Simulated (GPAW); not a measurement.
Input of a GPAW 26.7.0 run:

Contents of run.py:

```python
from ase import Atoms
from ase.dft.bandgap import bandgap
from ase.io import write
from ase.units import Bohr, GPa
from gpaw import GPAW, PW
from gpaw.elf import elf_from_dft_calculation

atoms = Atoms(['Sc', 'C'],
              cell=[[0.0, 2.342873, 2.342873],
                    [2.342873, 0.0, 2.342873],
                    [2.342873, 2.342873, 0.0]],
              scaled_positions=[[0.0, 0.0, 0.0],
                                [0.5, 0.5, 0.5]],
              pbc=True)

calc = GPAW(mode=PW(800),
            xc='PBE',
            kpts={'size': (10, 10, 10), 'gamma': True},
            occupations={'name': 'fermi-dirac', 'width': 0.05},
            nbands=17,
            convergence={'density': 1e-05, 'energy': 1e-05},
            maxiter=150,
            txt='gpaw.txt')
atoms.calc = calc
energy = atoms.get_potential_energy()
forces = atoms.get_forces()
stress = atoms.get_stress()
calc.write('gs.gpw')
write('result.traj', atoms)
print(f'Energy: {energy:.6f} eV')
print('Forces (eV/A):')
print(forces.round(4))
print('Stress (GPa):', (stress / GPa).round(3))
print('Fermi level:', round(calc.get_fermi_level(), 4), 'eV')
print(f'Gap: {bandgap(calc)[0]:.4f} eV, direct: {bandgap(calc, direct=True)[0]:.4f} eV')

# fields on the real-space grid
write('density.cube', atoms, data=calc.get_pseudo_density() * Bohr**3)
write('potential.cube', atoms, data=calc.get_electrostatic_potential())
write('elf.cube', atoms, data=elf_from_dft_calculation(calc).data)
```

Potentials or basis: GPAW PAW data sets (gpaw-data 1.2.1), pw.

Command:

```console
$ OMP_NUM_THREADS=1 python run.py
```

(1) Predict the band gap on the k mesh.

(2) What does it give for the pressure?

Answers

(1) none (metal or under the smearing width).

(2) -0.9 GPa.

Timing: the PBE single point behind this (2 atoms in its input) took 25 s of wall time on one thread of Arm Neoverse V1. The host was shared with other jobs.
